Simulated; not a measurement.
# TiB: how the settings move a single-point run

How sensitive is a single-point run of TiB to its settings? A reference run comes first, then one run with altered input.

Program: an electronic-structure code. Level of theory: reference: DFT, PBE, PAW with the program's default frozen-core files, scalar-relativistic. These are calculated values, not measurements.

1 further run of the same task is left out (it didn't finish). Runs told in other sessions of the task aren't counted.

## Step 1: The system as given

The structure is tetragonal, space group I-4m2 (No. 119). The conventional cell has a = 2.912 Å, b = 2.912 Å, c = 4.202 Å, α = 90.00°, β = 90.00°, γ = 90.00°. Ti (site symmetry -4m2) is surrounded by 4 B at 1.80 Å. Around B (site symmetry -4m2) lie 4 Ti at 1.80 Å.

Coordinates:

```
CELL_PARAMETERS angstrom
0.00000 2.05898 2.10100
2.05898 0.00000 2.10100
2.05898 2.05898 0.00000
ATOMIC_POSITIONS crystal
Ti 0.75000 0.75000 0.75000
B 0.00000 0.00000 0.00000
```

## Step 2: Baseline

Contents of input.yaml:

```yaml
crystal:
  lattice:
    - [0.0, 2.05898, 2.101]
    - [2.05898, 0.0, 2.101]
    - [2.05898, 2.05898, 0.0]
  atoms:
    - { symbol: Ti, position: [0.75, 0.75, 0.75] }
    - { symbol: B, position: [0.0, 0.0, 0.0] }
kpoints:
  mp_grid: { grid: [13, 13, 13] }
scf:
  occupations: { method: fermi_dirac, width: 0.05 }
hamiltonian:
  xc: pbe
  pseudopotentials: { kind: paw }
output:
  forces: true
  stress: true
  eigenvalues: true
  efg: { contact_densities: true }
```

Run with:

```
dft run input.yaml --threads 1 --pin off --max-ram 2048MiB --backend cpu --events-out ev --progress --plain --runs-dir out
```

## Step 3: Variant: mp_grid.grid [9, 9, 9], xc rpbe

Edit input.yaml of step 2 so:

```diff
@@ -9,3 +9,3 @@
 kpoints:
-  mp_grid: { grid: [13, 13, 13] }
+  mp_grid: { grid: [9, 9, 9] }
 scf:
@@ -13,3 +13,3 @@
 hamiltonian:
-  xc: pbe
+  xc: rpbe
   pseudopotentials: { kind: paw }
```

**Question.** What will these runs give? Wanted: for each run, ending; energy change; pressure; gap; force.

**Answer**, as computed:

```tsv
run	ending	energy change	pressure (GPa)	gap (eV)	force (eV/Å)	cycles	time
reference	converged	-	138.5	0.00	0.00	6	5.1 s
1: mp_grid.grid [9, 9, 9], xc rpbe	converged	not comparable	143.6	0.00	0.00	6	3 s
```

Residual by cycle in the longest SCF loop of each run; runs are numbered as in the table. The quantity is the density residual dr2, in eV.

```tsv
cycle	reference	run 1
1	0.0164	0.0218
2	0.00675	0.00889
3	1.7e-5	2.2e-5
4	9.2e-7	3.1e-6
5	1.4e-8	4.2e-8
6	9.3e-10	1.9e-9
```

After a change of functional the difference of the totals has no physical meaning; the pressure goes from 138.5 to 143.6 GPa. The k-point mesh changed too. Cost: 3 s against 5.1 s. The structure is not at rest: the sound run finds 139 GPa, so these are no properties of the relaxed crystal. The reference has no spin polarisation; with Ti present, a magnetic state may lie lower.

Hardware for the timed runs behind this: one thread of Arm Neoverse V2. The hosts were shared, and the program was a development build.
